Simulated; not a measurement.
Crystal: NbRh.

```xyz
2
Lattice="2.8420 0.0000 0.0000 0.0000 2.8420 0.0000 0.0000 0.0000 3.8090" Properties=species:S:1:pos:R:3 pbc="T T T"
Rh    1.4210    1.4210    1.9045
Nb    0.0000    0.0000    0.0000
```

Base run:

```yaml
Program: an electronic-structure code
Functional: r2SCAN
Potentials_or_basis: all-electron LAPW, scalar-relativistic
Cutoff: 247 eV (chosen from the basis error)
Basis_error_allowed: 0.001 eV/atom
k_mesh: 9 × 9 × 7
Occupations: fermi-dirac, width 0.05 eV
Spin: no spin polarisation
Hubbard_terms: Nb d U = 2 eV, Rh d U = 2 eV
```

Its results: band gap on the k mesh none (metal or under the smearing width); pressure 5.0 GPa.

Question: The run is repeated on the same cell with these changes: hubbard terms from Nb d U = 2 eV, Rh d U = 2 eV to Nb d U = 5 eV, Rh d U = 5 eV. What comes out?

Answer: Band gap on the k mesh none (metal or under the smearing width); pressure 10.2 GPa.

Caveats: U is the effective U less J, on atomic orbitals that reach past the spheres; U without spin polarisation on a metal has little footing; the U is typed as a test and isn't derived for this compound; the density of states is complete only up to the lowest level of the last band computed.

Time and hardware: of two timed runs behind this (inputs of 2 atoms), the shorter took 53 s of wall time and the longer 74 s, on one thread of Arm Neoverse N1. Launch command: `dft run input.yaml --threads 1 --pin off --max-ram 3072MiB --backend cpu --events-out ev --progress --plain --runs-dir out`. The hosts were shared, so the times are rough. The program was a development build.
